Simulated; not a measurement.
## What a change of settings does to a run on PtRh

Structure from Materials Project entry mp-1219734 (possibly hypothetical), not relaxed further.

First run: DFT, LDA, all-electron LAPW, scalar-relativistic.

Command: `dft run input.yaml --threads 1 --pin off --max-ram 2048MiB --backend cpu --events-out ev --progress --plain --runs-dir out` The run took 3.1 min on 1 thread of Arm Neoverse V1, on a shared host, peak memory 1.4 GiB.

```yaml
crystal:
  lattice:
    - [1.370260657, 0.7911203592, 4.4762400203]
    - [-1.370260657, 0.7911203592, 4.4762400203]
    - [0.0, -1.5822407184, 4.4762400203]
  atoms:
    - { symbol: Rh, position: [0.5, 0.5, 0.5] }
    - { symbol: Pt, position: [0.0, 0.0, 0.0] }
kpoints:
  mp_grid: { grid: [14, 14, 14] }
scf:
  occupations: { method: fermi_dirac, width: 0.03 }
hamiltonian:
  xc: lda
  pseudopotentials:
    kind: all_electron
    lapw: { basis_error: 0.00025 }
    nuclear_model: point
output:
  forces: true
  stress: true
  eigenvalues: true
```

Result: converged; pressure -11.11 GPa; 12 SCF iterations.

Spin polarisation is left out, and whether a magnetic state lies lower isn't shown here.

Spin–orbit coupling is left out, though it moves levels of the heavy atoms by tenths of an eV or more.

The input is then changed:

```diff
@@ -8,5 +8,5 @@
     - { symbol: Pt, position: [0.0, 0.0, 0.0] }
 kpoints:
-  mp_grid: { grid: [14, 14, 14] }
+  mp_grid: { grid: [5, 5, 5] }
 scf:
   occupations: { method: fermi_dirac, width: 0.03 }
```

Q: What does the second run give?

A: It converged; energy at zero smearing +113.7 meV/atom from the first run; pressure -8.51 GPa; 15 SCF iterations.
